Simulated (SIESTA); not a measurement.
## CuO (Tenorite) under changes of volume

One of the cells (10.366 Å³/atom); the others are scaled copies at fixed shape and fractional positions:

```
CELL_PARAMETERS angstrom
2.36018 -1.72475 0.00000
2.36018 1.72475 0.00000
-0.86625 0.00000 5.09294
ATOMIC_POSITIONS crystal
Cu 0.49680 0.00320 0.50000
Cu 0.00320 0.49680 0.00000
O 0.40560 0.57140 0.75370
O 0.57140 0.40560 0.25370
```

| Item | Value |
| --- | --- |
| Program | SIESTA 5.4.2 |
| Functional | PBEsol |
| Potentials or basis | PseudoDojo 0.4 standard (PBEsol files) |
| Basis | DZP (energy shift 0.003 Ry; two zetas on semicore shells) |
| Grid cutoff | 800 Ry |
| Energy shift | 0.003 Ry |
| k mesh | 10 × 10 × 5 |
| Occupations | fermi-dirac, width 0.05 eV |
| Spin | no spin polarisation |

| volume (Å³/atom) | energy over the lowest point (meV/atom) | pressure (GPa) | largest force (eV/Å) |
| --- | --- | --- | --- |
| 9.553 | 16.53 | 11.1 | 0.994 |
| 9.756 | 5.47 | 6.5 | 0.917 |
| 9.959 | 0.00 | 2.3 | 0.849 |
| 10.366 | 3.57 | -4.7 | 0.720 |
| 10.569 | 11.46 | -7.7 | 0.700 |
| 10.772 | ? | ? | ? |

Question: What does the run at 10.772 Å³/atom give?

Answer: Energy over the lowest point 22.95 meV/atom; pressure -10.3 GPa; largest force 0.690 eV/Å.

Worked out: A Birch-Murnaghan fit of order 3 (a polynomial in V^(-2/3)) to the other rows has its minimum at 10.08 Å³/atom with B0 = V·E''(V) = 182 GPa and B' = 5.0 at fixed shape and positions, which overstates the stiffness. It gives 22.83 meV/atom at 10.772 Å³/atom, against the run's 22.95, and -dE/dV = -10.2 GPa, against -10.3.

Energies are extrapolated to zero smearing.

Caveats: short orbitals over semicore shells can move pressures by several GPa; the basis of atomic orbitals isn't converged, which shifts pressures, moduli and gaps; the run has no spin polarisation.

Time and hardware: 6 timed runs behind this (PBEsol single point; inputs of 4 atoms) needed 81 to 94 s of wall time each (median 85 s), on one thread of Intel Xeon Platinum 8259CL (Skylake/Cascade Lake). Launch command of the longest: `siesta < CuO.fdf > CuO.out 2>&1`. The hosts were shared, so the times are rough.
